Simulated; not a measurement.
HfS2: band structure with PBE

**What was measured.**

“Stress-Tuned Optical Transitions in Layered 1T-MX2 (M=Hf, Zr, Sn; X=S, Se) Crystals”, 2022, pmc:9565717 quotes, for a bulk crystal of HfS2: band gap 1.96 eV (indirect).

HfS2:

```
Hf S
1.0
     3.63966    0.00000    0.00000
    -1.81983    3.15204    0.00000
     0.00000    0.00000    6.05556
Hf S
1 2
Cartesian
  0.0000 0.0000 0.0000
  0.0000 2.1014 1.4294
  1.8198 1.0507 4.6262
```

The cell is a database's computed one.

```json
{
 "Program": "unnamed code",
 "Task": "band structure",
 "Functional": "PBE",
 "Potentials or basis": "built-in PAW",
 "Cutoff": "420 eV (not typed: the program's choice for these potentials)",
 "k mesh": "8 × 8 × 5",
 "Occupations": "fermi-dirac, width 0.05 eV",
 "Spin": "no spin polarisation",
 "Path": "[[\"G\", \"M\", \"K\", \"G\", \"A\", \"L\", \"H\", \"A\"], [\"L\", \"M\"], [\"K\", \"H\"]]",
 "Points for each segment of the path": "14"
}
```

| Property | Result |
| --- | --- |
| Pressure | 1.9 GPa |
| Largest force | 0.216 eV/Å |
| Band gap on the k mesh | 1.20 eV, indirect (least direct gap 1.92 eV) |
| Band gap along the path | 1.18 eV, indirect (least direct gap 1.98 eV) |

Forces on the atoms (eV/Å):
```
Hf   0.000  0.000  0.000
S    0.000  0.000  0.216
S    0.000  0.000 -0.216
```

Stress tensor (GPa, compression positive):
```
1.58 0.00 0.00
0.00 1.58 0.00
0.00 0.00 2.42
```

Levels at the corners of the path, in eV from the valence-band top:
| point | band 17 | band 18 | band 19 | band 20 | band 21 | band 22 |
| --- | --- | --- | --- | --- | --- | --- |
| Γ | -0.06 | -0.04 | -0.04 | 2.02 | 2.02 | 2.70 |
| M | -2.39 | -1.75 | -1.24 | 1.32 | 4.06 | 4.07 |
| K | -2.03 | -2.03 | -1.63 | 2.62 | 3.74 | 3.74 |
| Γ | -0.06 | -0.04 | -0.04 | 2.02 | 2.02 | 2.70 |
| A | -1.59 | -0.13 | -0.13 | 1.99 | 1.99 | 2.96 |
| L | -2.28 | -1.06 | -0.91 | 1.18 | 4.05 | 4.11 |
| H | -2.03 | -1.76 | -1.76 | 2.78 | 3.45 | 3.45 |
| A | -1.59 | -0.13 | -0.13 | 1.99 | 1.99 | 2.96 |
| L | -2.28 | -1.06 | -0.91 | 1.18 | 4.05 | 4.11 |
| M | -2.39 | -1.75 | -1.24 | 1.32 | 4.06 | 4.07 |
| K | -2.03 | -2.03 | -1.63 | 2.62 | 3.74 | 3.74 |
| H | -2.03 | -1.76 | -1.76 | 2.78 | 3.45 | 3.45 |

Wall time 5.6 s on 2 threads of Intel(R) Xeon(R) Platinum 8259CL CPU @ 2.50GHz (Skylake/Cascade Lake), on a shared host, peak memory 0.45 GiB.

Measured gap of HfS2: 1.96 eV (indirect; quoted in “Stress-Tuned Optical Transitions in Layered 1T-MX2 (M=Hf, Zr, Sn; X=S, Se) Crystals”, 2022, pmc:9565717). This calculation gives 1.18 eV (-0.78 eV). Spin-orbit coupling on Hf is left out. The value is that of PBE, without temperature or zero-point motion. Semilocal functionals fall short of measured gaps as a rule. The cell is a database's relaxed one, not the measured one, which moves gaps too.

Caveat: spin-orbit coupling is left out, which moves the levels of the heavy elements; this functional lacks dispersion, which binds the layers, so the pressure and a relaxed spacing across them are unreliable.
